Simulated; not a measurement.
Input and command of a plane-wave DFT calculation:

```yaml
crystal:
  lattice:
    - [4.3728817793, 0.0, 0.0]
    - [0.0, 4.3728817793, 0.0]
    - [0.0, 0.0, 4.3728817793]
  atoms:
    - { symbol: Cs, position: [0.5, 0.5, 0.5] }
    - { symbol: Au, position: [0.0, 0.0, 0.0] }
basis:
  ecutwfc: 500
kpoints:
  mp_grid: { grid: [6, 6, 6] }
  band_path:
    path:
      - [[0.0, 0.0, 0.0], [0.0, 0.5, 0.0], [0.5, 0.5, 0.0], [0.0, 0.0, 0.0], [0.5, 0.5, 0.5], [0.0, 0.5, 0.0]]
      - [[0.5, 0.5, 0.5], [0.5, 0.5, 0.0]]
    npoints: 14
hamiltonian:
  xc: r2scan
scf:
  occupations: { method: gaussian, width: 0.02 }
  n_extra_bands: 6
output:
  forces: true
  stress: true
  eigenvalues: true
  populations: true
  dos: { projected: true, de: 0.02, nscf_kmesh: { grid: [9, 9, 9] } }
  bader: true
  write_density: true
  write_potential: true
  elf: true
  volumetric_format: npy
```

```bash
dft run input.yaml --threads 1 --pin off --max-ram 2560MiB --backend cpu --events-out ev --progress --plain --runs-dir out
```

Processor: Intel(R) Xeon(R) Processor @ 2.50GHz (Skylake/Cascade Lake), 1 thread, on a host shared with other jobs.

**Question.** How long does it run, and how much memory does it take?

**Answer.** About 51 s on 1 thread of Intel(R) Xeon(R) Processor @ 2.50GHz (Skylake/Cascade Lake), with other jobs on the host, peak memory 0.51 GiB. It solves 20 bands at 20 k points (the mesh reduced by the symmetry that the task leaves, which can be less than the crystal's) with about 2103 plane waves, in 6 SCF iterations.
